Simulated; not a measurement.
Input, command and steps of a relaxation.

```yaml
crystal:
  lattice:
    - [5.8675661758, 0.0, -0.0116560614]
    - [0.0, 12.1520589053, 0.0]
    - [-3.1010301264, 0.0, 8.2914239131]
  atoms:
    - { symbol: H, position: [0.0878974922, 0.6396541484, 0.4068774111] }
    - { symbol: H, position: [0.9121025078, 0.1396541484, 0.0931225889] }
    - { symbol: H, position: [0.9121025078, 0.3603458516, 0.5931225889] }
    - { symbol: H, position: [0.0878974922, 0.8603458516, 0.9068774111] }
    - { symbol: H, position: [0.3946063992, 0.5903789157, 0.49323503] }
    - { symbol: H, position: [0.6053936008, 0.0903789157, 0.00676497] }
    - { symbol: H, position: [0.6053936008, 0.4096210843, 0.50676497] }
    - { symbol: H, position: [0.3946063992, 0.9096210843, 0.99323503] }
    - { symbol: C, position: [0.28964362, 0.6416139263, 0.2456685577] }
    - { symbol: C, position: [0.71035638, 0.1416139263, 0.2543314423] }
    - { symbol: C, position: [0.71035638, 0.3583860737, 0.7543314423] }
    - { symbol: C, position: [0.28964362, 0.8583860737, 0.7456685577] }
    - { symbol: C, position: [0.2299905769, 0.5908412256, 0.3849461872] }
    - { symbol: C, position: [0.7700094231, 0.0908412256, 0.1150538128] }
    - { symbol: C, position: [0.7700094231, 0.4091587744, 0.6150538128] }
    - { symbol: C, position: [0.2299905769, 0.9091587744, 0.8849461872] }
    - { symbol: Cl, position: [0.4132403666, 0.7755369374, 0.312062144] }
    - { symbol: Cl, position: [0.5867596334, 0.2755369374, 0.187937856] }
    - { symbol: Cl, position: [0.5867596334, 0.2244630626, 0.687937856] }
    - { symbol: Cl, position: [0.4132403666, 0.7244630626, 0.812062144] }
    - { symbol: Cl, position: [0.0213671605, 0.6555405347, 0.0708851436] }
    - { symbol: Cl, position: [0.9786328395, 0.1555405347, 0.4291148564] }
    - { symbol: Cl, position: [0.9786328395, 0.3444594653, 0.9291148564] }
    - { symbol: Cl, position: [0.0213671605, 0.8444594653, 0.5708851436] }
    - { symbol: Cl, position: [0.5116040662, 0.5627270118, 0.1979012838] }
    - { symbol: Cl, position: [0.4883959338, 0.0627270118, 0.3020987162] }
    - { symbol: Cl, position: [0.4883959338, 0.4372729882, 0.8020987162] }
    - { symbol: Cl, position: [0.5116040662, 0.9372729882, 0.6979012838] }
    - { symbol: Cl, position: [0.122170805, 0.4528819131, 0.3437816859] }
    - { symbol: Cl, position: [0.877829195, 0.9528819131, 0.1562183141] }
    - { symbol: Cl, position: [0.877829195, 0.5471180869, 0.6562183141] }
    - { symbol: Cl, position: [0.122170805, 0.0471180869, 0.8437816859] }
basis:
  ecutwfc: 420
kpoints:
  mp_grid: { grid: [4, 2, 4] }
hamiltonian:
  xc: pbe
  dispersion: d3bj
scf:
  occupations: { method: gaussian, width: 0.02 }
output:
  forces: true
  stress: true
  eigenvalues: true
  write_density: true
  write_potential: true
  elf: true
  volumetric_format: npy
relax:
  adjacent_minimum: "off"
  f_tol: 0.02
  max_steps: 70
  cell: { stress_tol: 0.1 }
```

```bash
dft run input.yaml --threads 8 --pin off --max-ram 16384MiB --backend cpu --events-out ev --progress --plain --runs-dir out
```

Computed with an electronic-structure code, DFT PBE+D3(BJ), scalar-relativistic, plane waves, PAW.

Of 3 frames 3 are shown, positions in Å and forces in eV/Å; the SCF threshold varies from step to step. Steps run on the plane waves of an earlier cell, with a Pulay correction in the pressure. The basis is chosen afresh for the last frame, the zero of the energies, and can be on the way; energy and pressure step there, also at an unchanged geometry.

```xyz
32
Lattice="5.8676 0.0000 -0.0117 0.0000 12.1521 0.0000 -3.1010 0.0000 8.2914" Properties=species:S:1:pos:R:3:forces:R:3 pbc="T T T" step=1 free_energy_over_end_meV_per_atom=0.05 pressure_GPa=0.06
H    -0.7460    7.7731    3.3726    0.0020   -0.0050   -0.0050
H     5.0630    1.6971    0.7615   -0.0020   -0.0050    0.0050
H     3.5125    4.3789    4.9072   -0.0020    0.0050    0.0050
H    -2.2965   10.4550    7.5183    0.0020    0.0050   -0.0050
H     0.7858    7.1743    4.0850   -0.0050    0.0010   -0.0040
H     3.5312    1.0983    0.0490    0.0050    0.0010    0.0040
H     1.9807    4.9777    4.1947    0.0050   -0.0010    0.0040
H    -0.7647   11.0538    8.2307   -0.0050   -0.0010   -0.0040
C     0.9377    7.7969    2.0336   -0.0200    0.0180   -0.0020
C     3.3794    1.7209    2.1005    0.0200    0.0180    0.0020
C     1.8289    4.3551    6.2462    0.0200   -0.0180    0.0020
C    -0.6128   10.4312    6.1793   -0.0200   -0.0180   -0.0020
C     0.1558    7.1799    3.1891    0.0120   -0.0040   -0.0020
C     4.1613    1.1039    0.9450   -0.0120   -0.0040    0.0020
C     2.6108    4.9721    5.0907   -0.0120    0.0040    0.0020
C    -1.3948   11.0482    7.3348    0.0120    0.0040   -0.0020
Cl    1.4570    9.4244    2.5826   -0.0020   -0.0040   -0.0050
Cl    2.8601    3.3483    1.5514    0.0020   -0.0040    0.0050
Cl    1.3095    2.7277    5.6971    0.0020    0.0040    0.0050
Cl   -0.0935    8.8037    6.7283   -0.0020    0.0040   -0.0050
Cl   -0.0944    7.9662    0.5875    0.0090   -0.0020    0.0090
Cl    4.4115    1.8901    3.5466   -0.0090   -0.0020   -0.0090
Cl    2.8610    4.1859    7.6923   -0.0090    0.0020   -0.0090
Cl   -1.6450   10.2619    4.7332    0.0090    0.0020    0.0090
Cl    2.3882    6.8383    1.6349    0.0070   -0.0050    0.0000
Cl    1.9289    0.7623    2.4991   -0.0070   -0.0050    0.0000
Cl    0.3784    5.3138    6.6448   -0.0070    0.0050    0.0000
Cl    0.8377   11.3898    5.7806    0.0070    0.0050    0.0000
Cl   -0.3492    5.5034    2.8490   -0.0080    0.0040    0.0040
Cl    4.6663   11.5795    1.2850    0.0080    0.0040   -0.0040
Cl    3.1158    6.6486    5.4308    0.0080   -0.0040   -0.0040
Cl   -1.8997    0.5726    6.9947   -0.0080   -0.0040    0.0040
32
Lattice="5.8893 0.0000 -0.0138 0.0000 12.2005 0.0000 -3.1154 0.0000 8.3226" Properties=species:S:1:pos:R:3:forces:R:3 pbc="T T T" step=2 free_energy_over_end_meV_per_atom=0.15 pressure_GPa=0.00
H    -0.7505    7.8082    3.3732   -0.0010    0.0020    0.0000
H     5.0821    1.7079    0.7743    0.0010    0.0020    0.0000
H     3.5244    4.3923    4.9357    0.0010   -0.0020    0.0000
H    -2.3082   10.4926    7.5345   -0.0010   -0.0020    0.0000
H     0.7790    7.2086    4.0892    0.0020   -0.0020    0.0000
H     3.5525    1.1083    0.0584   -0.0020   -0.0020    0.0000
H     1.9948    4.9919    4.2197   -0.0020    0.0020    0.0000
H    -0.7787   11.0922    8.2505    0.0020    0.0020    0.0000
C     0.9346    7.8292    2.0372   -0.0120    0.0110   -0.0090
C     3.3969    1.7289    2.1103    0.0120    0.0110    0.0090
C     1.8392    4.3713    6.2716    0.0120   -0.0110    0.0090
C    -0.6231   10.4716    6.1986   -0.0120   -0.0110   -0.0090
C     0.1507    7.2137    3.1921    0.0010   -0.0030    0.0070
C     4.1809    1.1135    0.9554   -0.0010   -0.0030   -0.0070
C     2.6231    4.9868    5.1167   -0.0010    0.0030   -0.0070
C    -1.4070   11.0870    7.3535    0.0010    0.0030    0.0070
Cl    1.4531    9.4575    2.5841   -0.0010    0.0040    0.0020
Cl    2.8785    3.3572    1.5634    0.0010    0.0040   -0.0020
Cl    1.3208    2.7430    5.7248    0.0010   -0.0040   -0.0020
Cl   -0.1047    8.8433    6.7454   -0.0010   -0.0040    0.0020
Cl   -0.0939    7.9959    0.5887    0.0020   -0.0030    0.0030
Cl    4.4255    1.8957    3.5589   -0.0020   -0.0030   -0.0030
Cl    2.8678    4.2046    7.7202   -0.0020    0.0030   -0.0030
Cl   -1.6516   10.3048    4.7500    0.0020    0.0030    0.0030
Cl    2.3861    6.8696    1.6435    0.0130   -0.0100   -0.0020
Cl    1.9455    0.7694    2.5041   -0.0130   -0.0100    0.0020
Cl    0.3878    5.3309    6.6654   -0.0130    0.0100    0.0020
Cl    0.8284   11.4311    5.8048    0.0130    0.0100   -0.0020
Cl   -0.3582    5.5380    2.8547    0.0030   -0.0010    0.0020
Cl    4.6898   11.6382    1.2929   -0.0030   -0.0010   -0.0020
Cl    3.1320    6.6625    5.4542   -0.0030    0.0010   -0.0020
Cl   -1.9159    0.5623    7.0160    0.0030    0.0010    0.0020
32
Lattice="5.8893 0.0000 -0.0138 0.0000 12.2005 0.0000 -3.1154 0.0000 8.3226" Properties=species:S:1:pos:R:3:forces:R:3 pbc="T T T" step=3 free_energy_over_end_meV_per_atom=0.00 pressure_GPa=0.01
H    -0.7505    7.8082    3.3732   -0.0010    0.0020   -0.0010
H     5.0821    1.7079    0.7743    0.0010    0.0020    0.0010
H     3.5244    4.3923    4.9357    0.0010   -0.0020    0.0010
H    -2.3082   10.4926    7.5345   -0.0010   -0.0020   -0.0010
H     0.7790    7.2086    4.0892    0.0020   -0.0020    0.0000
H     3.5525    1.1083    0.0584   -0.0020   -0.0020    0.0000
H     1.9948    4.9919    4.2197   -0.0020    0.0020    0.0000
H    -0.7787   11.0922    8.2505    0.0020    0.0020    0.0000
C     0.9346    7.8292    2.0372   -0.0120    0.0110   -0.0090
C     3.3969    1.7289    2.1103    0.0120    0.0110    0.0090
C     1.8392    4.3713    6.2716    0.0120   -0.0110    0.0090
C    -0.6231   10.4716    6.1986   -0.0120   -0.0110   -0.0090
C     0.1507    7.2137    3.1921    0.0010   -0.0030    0.0080
C     4.1809    1.1135    0.9554   -0.0010   -0.0030   -0.0080
C     2.6231    4.9868    5.1167   -0.0010    0.0030   -0.0080
C    -1.4070   11.0870    7.3535    0.0010    0.0030    0.0080
Cl    1.4531    9.4575    2.5841   -0.0010    0.0040    0.0020
Cl    2.8785    3.3572    1.5634    0.0010    0.0040   -0.0020
Cl    1.3208    2.7430    5.7248    0.0010   -0.0040   -0.0020
Cl   -0.1047    8.8433    6.7454   -0.0010   -0.0040    0.0020
Cl   -0.0939    7.9959    0.5887    0.0020   -0.0030    0.0030
Cl    4.4255    1.8957    3.5589   -0.0020   -0.0030   -0.0030
Cl    2.8678    4.2046    7.7202   -0.0020    0.0030   -0.0030
Cl   -1.6516   10.3048    4.7500    0.0020    0.0030    0.0030
Cl    2.3861    6.8696    1.6435    0.0130   -0.0100   -0.0020
Cl    1.9455    0.7694    2.5041   -0.0130   -0.0100    0.0020
Cl    0.3878    5.3309    6.6654   -0.0130    0.0100    0.0020
Cl    0.8284   11.4311    5.8048    0.0130    0.0100   -0.0020
Cl   -0.3582    5.5380    2.8547    0.0030   -0.0010    0.0020
Cl    4.6898   11.6382    1.2929   -0.0030   -0.0010   -0.0020
Cl    3.1320    6.6625    5.4542   -0.0030    0.0010   -0.0020
Cl   -1.9159    0.5623    7.0160    0.0030    0.0010    0.0020
```

The run took 48 s on 8 threads of Intel(R) Xeon(R) Platinum 8488C (Sapphire Rapids), with other jobs on the host, peak memory 3.4 GiB.